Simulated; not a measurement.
The cell is the one relaxed in the Materials Project (mp-999088); entries there can be hypothetical. The listed cell was then made from it by scaling, straining or moving an atom.

ThCoC$_{2}$: DFT, PBEsol, PAW with the program's default frozen-core files, scalar-relativistic.

The relaxation starts from this cell:

```xyz
4
Lattice="3.8794 0.0000 0.0000 0.0000 2.2874 3.0804 0.0000 -2.2874 3.0804" Properties=species:S:1:pos:R:3 pbc="T T T"
Th    0.0000    0.0000    6.1524
Co    1.9397    0.0000    2.4261
C     1.9397    0.7158    4.2896
C     1.9397   -0.7158    4.2896
```

Output:

```
Engine: dft
Pseudopotentials: kind: paw
Pseudopotential: Th, paw, valence charge 12, recommended cutoff 420 eV (normal)
Pseudopotential: Co, paw, valence charge 17, recommended cutoff 420 eV (normal)
Pseudopotential: C, paw, valence charge 4, recommended cutoff 420 eV (normal)
Functional definition: PBEsol
  exchange = pbesol_x
  correlation = pbesol_c
Crystal: 4 atoms, lattice volume = 54.671 Å³
Basis set: ecut = 420 eV, 1081 PW (Γ), exchange–correlation on 54×54×54 points (8 copies of the dense FFT grid, shifted against one another)
Bands: 23, of which v1, the nominal top of the filled ones, is band 19 counted from 1 (18 counted from 0)
Symmetry: 4 space group operations
Space group: Amm2 (ITA 38), of the structure as read, at distance tolerance 3.8e-5 Å
k-points: 186 of 1000 (time reversal used)
Non-local potential: Th, projectors of the file, l = 0: 3, l = 1: 2, l = 2: 2, l = 3: 3
Non-local potential: Co, projectors of the file, l = 0: 3, l = 1: 2, l = 2: 3, l = 3: 1
Non-local potential: C, projectors of the file, l = 0: 2, l = 1: 2, l = 2: 1
PAW form: soft (Blöchl's): semilocal exchange-correlation on the pseudo side does not see the compensation charge
PAW frozen core: Th, regenerated for the run's functional, and the local potential with it (the file was generated under x = pbe(κ = 0.804, μ = 0.2195149727645171), c = pbe(β = 0.06672455060314922))
PAW frozen core: Co, regenerated for the run's functional, and the local potential with it (the file was generated under x = pbe(κ = 0.804, μ = 0.2195149727645171), c = pbe(β = 0.06672455060314922))
PAW frozen core: C, regenerated for the run's functional, and the local potential with it (the file was generated under x = pbe(κ = 0.804, μ = 0.2195149727645171), c = pbe(β = 0.06672455060314922))
PAW one-centre angular grid: Th, 590 points (default); XC on 64 Gauss nodes
PAW one-centre angular grid: Co, 590 points (default); XC on 64 Gauss nodes
PAW one-centre angular grid: C, 110 points (default); XC on 64 Gauss nodes
Initial density: superposition of atomic densities (neutral atoms: chi_scale 0, normalization atom), corrected by the library's trained network
Initial wavefunctions: pseudopotential atomic-orbital guess
Functional: x = pbesol(κ = 0.804, μ = 0.12345679012345678), c = pbesol(β = 0.046)
SCF iter   1: F=—  HF=-18643.888751 eV  |F-HF|=—  |Δ(HF+E_count)|=         —  Δρ=9.61e-3  dr2=4.22e-2  ethr=1.77e-3  ⟨swp⟩=4.1  Hψ=16730  notcnv=0
preconditioner: auto → Kerker (q_TF=auto, 2.556 Å⁻¹)  [metal: Δε(μ)=0.025 eV  Ē_g=8.988 eV  σ=0.080 eV  W_gap=0.08  n_scr=16 (ndim 8)  ℏωp=26.1 eV  f_vac=0.000  D(μ)=2.17/eV (n_scr^D=20)]
SCF iter   2: F=—  HF=-18643.880625 eV  |F-HF|=—  |Δ(HF+E_count)|=   8.13e-3  Δρ=3.60e-3  dr2=8.31e-3  ethr=1.14e-4  ⟨swp⟩=2.4  Hψ=7836  notcnv=0
SCF iter   3: F=—  HF=-18643.878884 eV  |F-HF|=—  |Δ(HF+E_count)|=   1.74e-3  Δρ=1.16e-3  dr2=9.52e-4  ethr=2.25e-5  ⟨swp⟩=2.0  Hψ=5553  notcnv=0
SCF iter   4: F=—  HF=-18643.878663 eV  |F-HF|=—  |Δ(HF+E_count)|=   2.21e-4  Δρ=3.50e-4  dr2=9.04e-5  ethr=2.57e-6  ⟨swp⟩=2.4  Hψ=6981  notcnv=0
SCF iter   5: F=—  HF=-18643.878645 eV  |F-HF|=—  |Δ(HF+E_count)|=   1.84e-5  Δρ=1.15e-4  dr2=1.05e-5  ethr=2.44e-7  ⟨swp⟩=2.4  Hψ=6358  notcnv=0
SCF iter   6: F=—  HF=-18643.878643 eV  |F-HF|=—  |Δ(HF+E_count)|=   1.96e-6  Δρ=3.22e-5  dr2=8.46e-7  ethr=2.83e-8  ⟨swp⟩=2.4  Hψ=6326  notcnv=0
SCF iter   7: F=-18643.878643 eV  HF=-18643.878643 eV  |F-HF|=3.00e-8  |Δ(HF+E_count)|=   1.70e-7  Δρ=1.13e-5  dr2=5.37e-8  ethr=2.70e-10  ⟨swp⟩=10.3  Hψ=32460  notcnv=0
SCF 1 converged in 7 iterations: F = -18643.878643 eV  dr2 = 5.37e-8
  greatest PAW one-centre occupation: 1.000 electrons in one spin orbital (limit 2), on the Co atom at site 1 (counted from 0), in its partial waves of l = 1
relax step   1: F+E_penalty+E_count = -18643.87864283 eV  Δ(F+E_penalty+E_count) = +0.000e0 eV  max|allowed force component| = 3.206e-1 eV/Å  Δτ_max = 0.0000 Å  P = -12.065 GPa  Ω = 54.671 Å³  (7 SCF iters, dr2 threshold 1.00e-7 eV, accepted)
Crystal: 4 atoms, lattice volume = 50.415 Å³
Basis set: ecut = 420 eV, 981 PW (Γ), exchange–correlation on 54×54×54 points (8 copies of the dense FFT grid, shifted against one another)
Initial density: handed on by an earlier stage of this run
Initial wavefunctions: those handed on with the density
iter 1 solved again at ethr=1.13e-3 eV; its pass at ethr=3.10e-3 eV (dr2=4.18e-1 eV) is discarded
SCF iter   1: F=—  HF=-18644.031755 eV  |F-HF|=—  |Δ(HF+E_count)|=         —  Δρ=3.12e-2  dr2=4.19e-1  ethr=1.13e-3  ⟨swp⟩=1.0  Hψ=30939  notcnv=0
preconditioner: auto → Kerker (q_TF=auto, 2.591 Å⁻¹)  [metal: Δε(μ)=0.004 eV  Ē_g=9.310 eV  σ=0.080 eV  W_gap=0.01  n_scr=16 (ndim 8)  ℏωp=27.2 eV  f_vac=0.000  D(μ)=2.03/eV (n_scr^D=20)]
SCF iter   2: F=—  HF=-18643.997055 eV  |F-HF|=—  |Δ(HF+E_count)|=   3.47e-2  Δρ=8.46e-3  dr2=4.29e-2  ethr=1.13e-3  ⟨swp⟩=2.0  Hψ=4721  notcnv=0
SCF iter   3: F=—  HF=-18643.990475 eV  |F-HF|=—  |Δ(HF+E_count)|=   6.58e-3  Δρ=1.97e-3  dr2=3.16e-3  ethr=1.16e-4  ⟨swp⟩=2.5  Hψ=5929  notcnv=0
SCF iter   4: F=—  HF=-18643.990097 eV  |F-HF|=—  |Δ(HF+E_count)|=   3.78e-4  Δρ=1.31e-3  dr2=8.71e-4  ethr=8.55e-6  ⟨swp⟩=2.0  Hψ=5980  notcnv=0
SCF iter   5: F=—  HF=-18643.989951 eV  |F-HF|=—  |Δ(HF+E_count)|=   1.46e-4  Δρ=2.31e-4  dr2=3.84e-5  ethr=2.36e-6  ⟨swp⟩=2.0  Hψ=5275  notcnv=0
SCF iter   6: F=—  HF=-18643.989950 eV  |F-HF|=—  |Δ(HF+E_count)|=   1.29e-6  Δρ=1.08e-4  dr2=8.86e-6  ethr=1.04e-7  ⟨swp⟩=2.6  Hψ=7489  notcnv=0
SCF iter   7: F=—  HF=-18643.989948 eV  |F-HF|=—  |Δ(HF+E_count)|=   2.41e-6  Δρ=4.88e-5  dr2=1.02e-6  ethr=2.39e-8  ⟨swp⟩=2.1  Hψ=6015  notcnv=0
SCF iter   8: F=-18643.989948 eV  HF=-18643.989948 eV  |F-HF|=4.13e-8  |Δ(HF+E_count)|=   8.30e-8  Δρ=1.26e-5  dr2=7.51e-8  ethr=1.08e-9  ⟨swp⟩=10.0  Hψ=32193  notcnv=0
SCF 2 converged in 8 iterations: F = -18643.989948 eV  dr2 = 7.51e-8
relax step   2: F+E_penalty+E_count = -18643.98994756 eV  Δ(F+E_penalty+E_count) = -1.113e-1 eV  max|allowed force component| = 1.993e-1 eV/Å  Δτ_max = 0.0043 Å  P = +2.541 GPa  Ω = 50.415 Å³  energy of the carried Pulay correction = +6.846e-3 eV  (8 SCF iters, dr2 threshold 4.00e-7 eV, accepted)
Crystal: 4 atoms, lattice volume = 51.371 Å³
Basis set: ecut = 420 eV, 989 PW (Γ), exchange–correlation on 54×54×54 points (8 copies of the dense FFT grid, shifted against one another)
iter 1 solved again at ethr=4.30e-5 eV; its pass at ethr=3.10e-3 eV (dr2=1.59e-2 eV) is discarded
SCF iter   1: F=—  HF=-18644.021317 eV  |F-HF|=—  |Δ(HF+E_count)|=         —  Δρ=6.41e-3  dr2=1.65e-2  ethr=4.30e-5  ⟨swp⟩=1.5  Hψ=27713  notcnv=0
preconditioner: auto → Kerker (q_TF=auto, 2.583 Å⁻¹)  [metal: Δε(μ)=0.020 eV  Ē_g=9.223 eV  σ=0.080 eV  W_gap=0.06  n_scr=16 (ndim 8)  ℏωp=26.9 eV  f_vac=0.000  D(μ)=1.98/eV (n_scr^D=16)]
SCF iter   2: F=—  HF=-18644.019147 eV  |F-HF|=—  |Δ(HF+E_count)|=   2.17e-3  Δρ=2.28e-3  dr2=2.70e-3  ethr=4.30e-5  ⟨swp⟩=1.5  Hψ=4388  notcnv=0
[...]
iter 5 did not close the SCF: its close was put off for the readings that it lacked (scf_convergence_deferred on its scf_iter line)
SCF iter   5: F=-18644.019750 eV  HF=-18644.019750 eV  |F-HF|=4.87e-10  |Δ(HF+E_count)|=  4.51e-10  Δρ=1.33e-6  dr2=7.44e-10  ethr=1.50e-11  ⟨swp⟩=2.8  Hψ=7583  notcnv=0
SCF iter   6: F=-18644.019750 eV  HF=-18644.019750 eV  |F-HF|=4.37e-11  |Δ(HF+E_count)|=  6.55e-11  Δρ=3.55e-7  dr2=6.87e-11  ethr=2.01e-12  ⟨swp⟩=5.4  Hψ=24403  notcnv=0
SCF 6 converged in 6 iterations: F = -18644.019750 eV  dr2 = 6.87e-11
relax step   6: F+E_penalty+E_count = -18644.01974991 eV  Δ(F+E_penalty+E_count) = -2.927e-6 eV  max|allowed force component| = 1.623e-3 eV/Å  Δτ_max = 0.0005 Å  P = -0.001 GPa  Ω = 51.228 Å³  energy of the carried Pulay correction = +5.496e-3 eV  (6 SCF iters, dr2 threshold 2.67e-9 eV, accepted)
Initial wavefunctions: pseudopotential atomic-orbital guess (no wavefunctions were taken with the density)
iter 1 solved again at ethr=2.52e-7 eV; its pass at ethr=3.10e-3 eV (dr2=9.33e-5 eV) is discarded
SCF iter   1: F=—  HF=-18644.015462 eV  |F-HF|=—  |Δ(HF+E_count)|=         —  Δρ=2.79e-4  dr2=7.01e-6  ethr=2.52e-7  ⟨swp⟩=4.0  Hψ=29880  notcnv=0
preconditioner: auto → Kerker (q_TF=auto, 2.584 Å⁻¹)  [metal: Δε(μ)=0.011 eV  Ē_g=9.239 eV  σ=0.080 eV  W_gap=0.03  n_scr=16 (ndim 8)  ℏωp=27.0 eV  f_vac=0.000  D(μ)=1.95/eV (n_scr^D=16)]
SCF iter   2: F=—  HF=-18644.015471 eV  |F-HF|=—  |Δ(HF+E_count)|=   8.24e-6  Δρ=1.66e-4  dr2=3.65e-6  ethr=1.89e-8  ⟨swp⟩=2.3  Hψ=7278  notcnv=0
SCF iter   3: F=—  HF=-18644.015472 eV  |F-HF|=—  |Δ(HF+E_count)|=   1.32e-6  Δρ=4.24e-5  dr2=5.01e-7  ethr=9.86e-9  ⟨swp⟩=2.8  Hψ=6528  notcnv=0
SCF iter   4: F=—  HF=-18644.015472 eV  |F-HF|=—  |Δ(HF+E_count)|=  9.39e-10  Δρ=5.95e-6  dr2=8.46e-9  ethr=1.35e-9  ⟨swp⟩=2.0  Hψ=4906  notcnv=0
SCF iter   5: F=—  HF=-18644.015472 eV  |F-HF|=—  |Δ(HF+E_count)|=   7.02e-9  Δρ=3.90e-6  dr2=6.89e-9  ethr=2.29e-11  ⟨swp⟩=2.0  Hψ=7746  notcnv=0
SCF iter   6: F=—  HF=-18644.015472 eV  |F-HF|=—  |Δ(HF+E_count)|=  4.00e-10  Δρ=2.32e-7  dr2=4.04e-11  ethr=1.86e-11  ⟨swp⟩=1.1  Hψ=4303  notcnv=0
SCF iter   7: F=-18644.015472 eV  HF=-18644.015472 eV  |F-HF|=0.00e0  |Δ(HF+E_count)|=  7.28e-12  Δρ=8.41e-8  dr2=5.88e-12  ethr=1.00e-12  ⟨swp⟩=7.0  Hψ=21523  notcnv=0
SCF 7 converged in 7 iterations: F = -18644.015472 eV  dr2 = 5.88e-12
relax step   7: F+E_penalty+E_count = -18644.01547193 eV  Δ(F+E_penalty+E_count) = +4.278e-3 eV  max|allowed force component| = 1.156e-3 eV/Å  Δτ_max = 0.0000 Å  P = -0.107 GPa  Ω = 51.228 Å³  stress off target by 1.09e-1 GPa  SCF on the basis re-selected at this cell (its energy is not comparable with the rows above)  (7 SCF iters)
basis re-selected at this cell: Δ(F+E_penalty+E_count) = +4.278e-3 eV, ΔP = -0.106 GPa vs the last step (what re-selecting the basis moved, of the pressure what is left beyond the Pulay correction that the steps carried, after the strain that the cell walked since its last selection, with what the two solves' SCF thresholds leave and, on support functions, any second-order correction that the steps lacked; it is no measure of the basis error at this ecutwfc). This SCF's stress stands 1.09e-1 GPa from its target on what of the cell is left free (relax.cell.stress_tol is 5.00e-2 GPa) and its largest allowed force component is 1.16e-3 eV/Å (relax.f_tol is 5.00e-3 eV/Å): not within both, so this SCF does not close the relaxation
Crystal: 4 atoms, lattice volume = 51.201 Å³
iter 1 solved again at ethr=6.79e-8 eV; its pass at ethr=3.10e-3 eV (dr2=2.51e-5 eV) is discarded
SCF iter   1: F=—  HF=-18644.015526 eV  |F-HF|=—  |Δ(HF+E_count)|=         —  Δρ=2.39e-4  dr2=2.43e-5  ethr=6.79e-8  ⟨swp⟩=2.0  Hψ=23597  notcnv=0
preconditioner: auto → Kerker (q_TF=auto, 2.585 Å⁻¹)  [metal: Δε(μ)=0.013 eV  Ē_g=9.242 eV  σ=0.080 eV  W_gap=0.04  n_scr=16 (ndim 8)  ℏωp=27.0 eV  f_vac=0.000  D(μ)=1.95/eV (n_scr^D=16)]
SCF iter   2: F=—  HF=-18644.015528 eV  |F-HF|=—  |Δ(HF+E_count)|=   1.66e-6  Δρ=5.91e-5  dr2=2.12e-6  ethr=6.56e-8  ⟨swp⟩=1.1  Hψ=4299  notcnv=0
SCF iter   3: F=—  HF=-18644.015528 eV  |F-HF|=—  |Δ(HF+E_count)|=   3.27e-7  Δρ=1.36e-5  dr2=1.46e-7  ethr=5.74e-9  ⟨swp⟩=2.2  Hψ=5440  notcnv=0
SCF iter   4: F=—  HF=-18644.015528 eV  |F-HF|=—  |Δ(HF+E_count)|=   1.34e-8  Δρ=8.60e-6  dr2=3.88e-8  ethr=3.95e-10  ⟨swp⟩=2.0  Hψ=5835  notcnv=0
iter 5 did not close the SCF: its close was put off for the readings that it lacked (scf_convergence_deferred on its scf_iter line)
SCF iter   5: F=-18644.015528 eV  HF=-18644.015528 eV  |F-HF|=5.02e-10  |Δ(HF+E_count)|=   6.85e-9  Δρ=1.73e-6  dr2=1.59e-9  ethr=1.05e-10  ⟨swp⟩=2.3  Hψ=5426  notcnv=0
SCF iter   6: F=-18644.015528 eV  HF=-18644.015528 eV  |F-HF|=2.80e-10  |Δ(HF+E_count)|=  5.82e-11  Δρ=8.59e-7  dr2=4.82e-10  ethr=4.31e-12  ⟨swp⟩=6.3  Hψ=26471  notcnv=0
SCF 8 converged in 6 iterations: F = -18644.015528 eV  dr2 = 4.82e-10
relax step   8: F+E_penalty+E_count = -18644.01552754 eV  Δ(F+E_penalty+E_count) = -5.561e-5 eV  max|allowed force component| = 9.295e-4 eV/Å  Δτ_max = 0.0002 Å  P = -0.000 GPa  Ω = 51.201 Å³  energy of the carried Pulay correction = +4.645e-5 eV  (6 SCF iters, dr2 threshold 2.99e-8 eV, accepted)
iter 1 solved again at ethr=1.65e-7 eV; its pass at ethr=3.10e-3 eV (dr2=6.10e-5 eV) is discarded
SCF iter   1: F=—  HF=-18644.015476 eV  |F-HF|=—  |Δ(HF+E_count)|=         —  Δρ=3.45e-6  dr2=1.95e-9  ethr=1.65e-7  ⟨swp⟩=4.1  Hψ=30611  notcnv=0
eigensolver tolerance schedule: the retry pair's looser diagonalisation over-reported the residual by 31321.71 of it (diagonalisation noise at an unbounded share of the residual, at the tolerance the schedule requests for it); recorded, not acted on — ethr = c·dr2/N_el stays at c = 1.0e-1
preconditioner: auto → Kerker (q_TF=auto, 2.585 Å⁻¹)  [metal: Δε(μ)=0.012 eV  Ē_g=9.241 eV  σ=0.080 eV  W_gap=0.04  n_scr=16 (ndim 8)  ℏωp=27.0 eV  f_vac=0.000  D(μ)=1.95/eV (n_scr^D=16)]
SCF iter   2: F=—  HF=-18644.015476 eV  |F-HF|=—  |Δ(HF+E_count)|=   1.09e-8  Δρ=1.49e-6  dr2=4.23e-10  ethr=5.26e-12  ⟨swp⟩=4.4  Hψ=13388  notcnv=0
SCF iter   3: F=—  HF=-18644.015476 eV  |F-HF|=—  |Δ(HF+E_count)|=  3.64e-11  Δρ=1.10e-6  dr2=4.39e-10  ethr=1.14e-12  ⟨swp⟩=2.0  Hψ=7152  notcnv=0
SCF iter   4: F=—  HF=-18644.015476 eV  |F-HF|=—  |Δ(HF+E_count)|=  2.55e-11  Δρ=3.00e-7  dr2=5.24e-11  ethr=1.14e-12  ⟨swp⟩=2.4  Hψ=5934  notcnv=0
iter 5 did not close the SCF: its close was put off for the readings that it lacked (scf_convergence_deferred on its scf_iter line)
SCF iter   5: F=-18644.015476 eV  HF=-18644.015476 eV  |F-HF|=1.46e-11  |Δ(HF+E_count)|=  7.28e-12  Δρ=1.19e-7  dr2=1.26e-11  ethr=1.00e-12  ⟨swp⟩=1.0  Hψ=4278  notcnv=0
iter 6 did not close the SCF: its close was put off for the readings that it lacked (scf_convergence_deferred on its scf_iter line)
SCF iter   6: F=-18644.015476 eV  HF=-18644.015476 eV  |F-HF|=0.00e0  |Δ(HF+E_count)|=  3.64e-12  Δρ=3.26e-8  dr2=8.40e-13  ethr=1.00e-12  ⟨swp⟩=1.0  Hψ=4278  notcnv=0
iter 7 did not close the SCF: its close was put off for the readings that it lacked (scf_convergence_deferred on its scf_iter line)
SCF iter   7: F=-18644.015476 eV  HF=-18644.015476 eV  |F-HF|=0.00e0  |Δ(HF+E_count)|=  3.64e-12  Δρ=1.50e-8  dr2=9.67e-14  ethr=1.00e-12  ⟨swp⟩=1.0  Hψ=4278  notcnv=0
iter 8 did not close the SCF: its close was put off for the readings that it lacked (scf_convergence_deferred on its scf_iter line)
SCF iter   8: F=-18644.015476 eV  HF=-18644.015476 eV  |F-HF|=0.00e0  |Δ(HF+E_count)|=  3.64e-12  Δρ=2.39e-9  dr2=2.12e-15  ethr=1.00e-12  ⟨swp⟩=1.0  Hψ=4278  notcnv=0
SCF iter   9: F=-18644.015476 eV  HF=-18644.015476 eV  |F-HF|=0.00e0  |Δ(HF+E_count)|=    0.00e0  Δρ=6.30e-10  dr2=1.59e-16  ethr=1.00e-12  ⟨swp⟩=3.1  Hψ=13236  notcnv=0
SCF 9 converged in 9 iterations: F = -18644.015476 eV  dr2 = 1.59e-16
relax step   9: F+E_penalty+E_count = -18644.01547638 eV  Δ(F+E_penalty+E_count) = +5.116e-5 eV  max|allowed force component| = 9.319e-4 eV/Å  Δτ_max = 0.0000 Å  P = -0.001 GPa  Ω = 51.201 Å³  stress off target by 2.44e-3 GPa  SCF on the basis re-selected at this cell (its energy is not comparable with the rows above)  (9 SCF iters)
basis re-selected at this cell: Δ(F+E_penalty+E_count) = +5.116e-5 eV, ΔP = -0.001 GPa vs the last step (what re-selecting the basis moved, of the pressure what is left beyond the Pulay correction that the steps carried, after the strain that the cell walked since its last selection, with what the two solves' SCF thresholds leave and, on support functions, any second-order correction that the steps lacked; it is no measure of the basis error at this ecutwfc). This SCF's stress stands 2.44e-3 GPa from its target on what of the cell is left free (relax.cell.stress_tol is 5.00e-2 GPa) and its largest allowed force component is 9.32e-4 eV/Å (relax.f_tol is 5.00e-3 eV/Å): within both
SCF converged after 9 iterations
Free energy (F): -18644.015476 eV
Harris-Foulkes:  -18644.015476 eV  (|F-HF|=0.00e0)
Internal energy: -18643.974586 eV  (E = F + TS)
E sigma→0 (E₀):  -18643.995031 eV
Entropy (-TS):   -0.040890 eV (-10.223 meV/atom)
Fermi energy:    16.801021 eV
--- Per-component energies (eV) ---
  E_band       = -200.706693
  E_kinetic    = 864.579137
  E_local      = -4298.255455  (includes V_loc(G=0)·N_el)
  E_nonlocal   = 668.448958
  E_hartree    = 1808.750606
  E_xc         = -642.763091
  E_vxc        = -505.741139  (∫ρ·V_xc dr)
  E_paw        = -13546.198156  (= ΣΔE_a)
  E_vpaw       = -547.239460  (= ΣTr[D̂ρ^β])
  E_aug_tail   = 0.000054  (compensation charges beyond the density's cutoff)
  E_ewald      = -3498.904588
  E_core_change = 0.367949  (= ΣΔE_core)
  E_smearing   = -0.040890  (= −TS)
  E_closure    = -0.000000  (closes the sum)
  Σ components = -18644.015476   (vs F -18644.015476, Δ=0.00e0)
--- Forces (eV/Å), atoms counted from 1 ---
  atom   1  Th     0.00000000    -0.00000000    -0.00014311
  atom   2  Co    -0.00000000     0.00000000    -0.00008188
  atom   3  C      0.00000000    -0.00093190     0.00011249
  atom   4  C      0.00000000     0.00093190     0.00011249
  max |Σ_I F_I| component: 8.40e-9 eV/Å
--- Stress (GPa, compression-positive) ---
       -0.001118       0.000000       0.000000
        0.000000      -0.002438      -0.000000
        0.000000      -0.000000       0.000265
  P = ⅓ Tr σ = -0.0011 GPa (-0.011 kbar)
--- Band table (eV; the first three rows and the last of 186) ---
  k-point 0: bands = ["-78.0512", "-41.6526", "-41.5988", "-41.2335", "-22.3877", "-0.3795", "-0.2160", "-0.1755", "1.4225", "8.3180", "10.3360", "11.8917", "13.0609", "13.1738", "14.5349", "14.8248", "15.0517", "16.1686", "16.8174", "17.0768", "17.4993", "18.7528", "19.5572"]
  k-point 1: bands = ["-78.0512", "-41.6526", "-41.5989", "-41.2335", "-22.3826", "-0.4467", "-0.3631", "-0.1521", "1.5926", "8.2612", "10.3607", "12.0253", "12.8862", "13.3028", "14.5371", "14.6439", "15.0389", "16.0110", "16.9421", "17.0657", "17.6532", "18.8534", "19.5660"]
  k-point 2: bands = ["-78.0512", "-41.6528", "-41.5990", "-41.2335", "-22.3692", "-0.8829", "-0.3195", "-0.1409", "1.9300", "8.0953", "10.4917", "12.2791", "12.4705", "13.6480", "14.1919", "14.5611", "15.0150", "15.7817", "17.0890", "17.1878", "17.8885", "19.0980", "19.4767"]
  k-point 185: bands = ["-78.0511", "-41.6539", "-41.5995", "-41.2342", "-22.2455", "-1.1991", "-1.1078", "-0.6191", "1.8459", "8.2483", "9.5337", "11.6719", "12.9526", "13.4179", "14.6908", "15.4093", "15.4731", "15.5671", "17.0144", "18.1678", "18.8474", "19.2338", "19.2593"]
--- Relaxed structure (7 steps of the walk, 7 accepted, 2 SCFs on fresh bases) ---
  F+E_penalty+E_count = -18644.01547638 eV   max|allowed force component| = 9.319e-4 eV/Å   (the final SCF, on the basis selected at the relaxed cell)
  cell:  # Å, volume = 51.2010 Å³
    - [3.7893120702079703, 0.0, 0.0]
    - [0.0, 2.2550660400424962, 2.9959096079944456]
    - [0.0, -2.2550660400424962, 2.9959096079944456]
  atoms:
    - { symbol: Th, position: [0.0, 0.9975655268966637, 0.9975655268966637] }
    - { symbol: Co, position: [0.49999999999999994, 0.39364059442273225, 0.39364059442273225] }
    - { symbol: C, position: [0.49999999999999994, 0.8540964361251671, 0.5396974325554369] }
    - { symbol: C, position: [0.49999999999999994, 0.5396974325554369, 0.8540964361251671] }
```

Spin polarisation is left out, and whether a magnetic state lies lower isn't shown here.

A run of the calculation behind this (4 atoms in its input) took 3.2 min on one thread of AMD EPYC 7R43 (Zen 3), with a peak memory of 0.61 GiB. Launch command: `dft run input.yaml --threads 1 --pin off --max-ram 4096MiB --backend cpu --events-out ev --progress --plain --runs-dir out`. The host was shared, so the time is rough. The program was a development build.
